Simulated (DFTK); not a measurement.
**TlCl under changes of volume**

One of the cells (28.179 Å³/atom); the others are scaled copies at fixed shape and fractional positions:

```
Tl Cl
1.0
     3.83400    0.00000    0.00000
     0.00000    3.83400    0.00000
     0.00000    0.00000    3.83400
Tl Cl
1 1
Cartesian
  0.0000 0.0000 0.0000
  1.9170 1.9170 1.9170
```

| Property | Result |
| --- | --- |
| Program | DFTK 0.8.2 |
| Functional | PBEsol |
| Potentials or basis | dojo.nc.sr.pbesol.v0_4_1.standard.upf (PBEsol) |
| Cutoff | 1007 eV |
| k mesh | 7 × 7 × 7 |
| Occupations | fermi-dirac, width 0.05 eV |
| Spin | no spin polarisation |

| volume (Å³/atom) | energy over the lowest point (meV/atom) | pressure (GPa) | gap on the mesh (eV) |
| --- | --- | --- | --- |
| 26.488 | 0.00 | 0.3 | 2.34 |
| 27.052 | 0.06 | -0.3 | 2.37 |
| 27.615 | 2.21 | -0.9 | 2.40 |
| 28.179 | 6.19 | -1.4 | 2.42 |
| 28.743 | 11.77 | -1.8 | 2.45 |
| 29.306 | ? | ? | ? |

Problem. What does the run at 29.306 Å³/atom give?

Solution. Energy over the lowest point 18.76 meV/atom; pressure -2.2 GPa; gap on the mesh 2.47 eV.

Worked out: A Birch-Murnaghan fit of order 3 (a polynomial in V^(-2/3)) to the other rows has its minimum at 26.75 Å³/atom with B0 = V·E''(V) = 30 GPa and B' = 5.4. It gives 18.73 meV/atom at 29.306 Å³/atom, against the run's 18.76, and -dE/dV = -2.2 GPa, against -2.2. A straight line through the other rows of the gap, of slope 1.32 eV per unit of ln V (its deformation potential), extrapolates to 2.48 eV, against the run's 2.47.

Energies are extrapolated to zero smearing.

Caveats: spin-orbit coupling is left out, which as a rule narrows the gap of such compounds by several tenths of an eV; an odd mesh through Γ misses points on the zone boundary, where band edges often lie.

Time and hardware: 6 timed runs behind this (PBEsol single point; inputs of 2 atoms) needed 2.3 to 2.8 min of wall time each (median 2.6 min), on one thread of Intel Xeon at 2.5 GHz (Skylake/Cascade Lake). Launch command: `julia --threads=1 run.jl`. The hosts were shared, so the times are rough.
